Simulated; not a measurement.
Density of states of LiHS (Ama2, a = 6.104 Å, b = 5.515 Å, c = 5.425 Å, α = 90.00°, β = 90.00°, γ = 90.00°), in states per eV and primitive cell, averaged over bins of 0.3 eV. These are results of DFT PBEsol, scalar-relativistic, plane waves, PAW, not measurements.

Cutoff 420 eV; k points 4×6×6 on the computed 6-atom cell (Γ-centred); Gaussian smearing, width 0.02 eV; no spin polarisation.

The cell is relaxed at this level. The states (both spins) are summed by tetrahedra on a 6×9×9 mesh at the self-consistent density. Energies are bin centres; the table starts no lower than −8 eV and ends at 6 eV, or lower where the solved bands end.

The gap is 3.23 eV at this level, with the zero inside it.

| E − E_F (eV) | total | S 3p | H 1s | Li 2s | S 3s |
| --- | --- | --- | --- | --- | --- |
| -6.80 | 1.76 | 1.02 | 0.50 | 0.04 | 0.17 |
| -6.50 | 2.00 | 1.17 | 0.55 | 0.04 | 0.20 |
| -6.20 | 1.49 | 0.88 | 0.40 | 0.03 | 0.16 |
| -5.90 | 1.35 | 0.81 | 0.35 | 0.03 | 0.15 |
| -5.60 | 1.41 | 0.86 | 0.35 | 0.03 | 0.16 |
| -5.30 | 1.23 | 0.76 | 0.29 | 0.02 | 0.13 |
| -5.00 | 1.65 | 1.04 | 0.37 | 0.04 | 0.17 |
| -4.70 | 2.34 | 1.51 | 0.50 | 0.05 | 0.24 |
| -4.40 | 0.11 | 0.07 | 0.02 | 0.00 | 0.01 |
| -4.10 | 1.22 | 1.00 | 0.00 | 0.18 | 0.01 |
| -3.80 | 3.03 | 2.57 | 0.00 | 0.36 | 0.03 |
| -3.50 | 2.78 | 2.41 | 0.01 | 0.28 | 0.03 |
| -3.20 | 2.97 | 2.70 | 0.01 | 0.17 | 0.03 |
| -2.90 | 3.65 | 3.38 | 0.01 | 0.14 | 0.03 |
| -2.60 | 4.12 | 3.95 | 0.00 | 0.05 | 0.01 |
| -2.30 | 6.75 | 6.53 | 0.01 | 0.07 | 0.02 |
| -2.00 | 1.96 | 1.91 | 0.00 | 0.01 | 0.00 |
| -1.70 | 0.20 | 0.19 | 0.00 | 0.00 | 0.00 |
| -1.40 | 0.00 | 0.00 | 0.00 | 0.00 | 0.00 |
| -1.10 | 0.00 | 0.00 | 0.00 | 0.00 | 0.00 |
| -0.80 | 0.00 | 0.00 | 0.00 | 0.00 | 0.00 |
| -0.50 | 0.00 | 0.00 | 0.00 | 0.00 | 0.00 |
| -0.20 | 0.00 | 0.00 | 0.00 | 0.00 | 0.00 |
| 0.10 | 0.00 | 0.00 | 0.00 | 0.00 | 0.00 |
| 0.40 | 0.00 | 0.00 | 0.00 | 0.00 | 0.00 |
| 0.70 | 0.00 | 0.00 | 0.00 | 0.00 | 0.00 |
| 1.00 | 0.00 | 0.00 | 0.00 | 0.00 | 0.00 |
| 1.30 | 0.00 | 0.00 | 0.00 | 0.00 | 0.00 |
| 1.60 | 0.01 | 0.00 | 0.00 | 0.00 | 0.00 |
| 1.90 | 0.26 | 0.07 | 0.10 | 0.02 | 0.05 |
| 2.20 | 0.90 | 0.24 | 0.39 | 0.04 | 0.13 |
| 2.50 | 1.55 | 0.42 | 0.68 | 0.05 | 0.19 |
| 2.80 | 1.29 | 0.29 | 0.46 | 0.06 | 0.12 |
| 3.10 | 1.30 | 0.20 | 0.30 | 0.11 | 0.09 |
| 3.40 | 1.67 | 0.19 | 0.26 | 0.20 | 0.10 |
| 3.70 | 2.20 | 0.23 | 0.29 | 0.30 | 0.11 |
| 4.00 | 3.43 | 0.34 | 0.35 | 0.57 | 0.15 |
| 4.30 | 2.33 | 0.22 | 0.16 | 0.44 | 0.08 |
| 4.60 | 2.07 | 0.26 | 0.22 | 0.41 | 0.07 |
| 4.90 | 3.12 | 0.29 | 0.22 | 0.64 | 0.07 |
| 5.20 | 2.57 | 0.20 | 0.14 | 0.39 | 0.05 |
| 5.50 | 2.88 | 0.18 | 0.14 | 0.34 | 0.04 |
| 5.80 | 3.89 | 0.30 | 0.27 | 0.51 | 0.08 |

The columns after the total are the main Löwdin projections on the occupied valence shells of the potentials; 1 other is left out. The rest of the total lies in those, in shells that are empty in the free atom, which aren't projected, and between the atoms.

Cost: 1 run of about 1 core-minutes, on Intel Xeon 6975P-C (Granite Rapids) (shared hosts).